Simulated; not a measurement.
Method: DFT PBE, scalar-relativistic, plane waves, PAW. Cutoff 420 eV, Γ-centred k meshes of 144 to 1728 points, fixed occupations in insulators, in metals Fermi–Dirac smearing of 0.15 eV (Gaussian, 0.2 eV, where magnetic), no spin polarisation. Some cells are trial structures made by swapping elements. Each crystal stands at its own equilibrium volume, in the symmetry named.

Order these crystals by the static dielectric constant ε0 (a third of the trace), lowest first.
A. Al2O3 (R-3c, 10 atoms in the cell, 8.8 Å³/atom, Al next to 6 O)
B. CaBeNCl (R3m, 4 atoms in the cell, 15.0 Å³/atom, Be next to 3 N)
C. ZnS3 (P-42_1m, 8 atoms in the cell, 28.5 Å³/atom, Zn next to 4 S)

Answers

C (6.0), A (11.0), B (12.1).

Time and hardware: 3 timed runs behind this (PBE phonon) took 2 to 9.2 min of wall time each, on 1 to 4 threads of Arm Neoverse V1 or Intel Xeon 6975P-C (Granite Rapids), where recorded. Some shared hosts; development build.
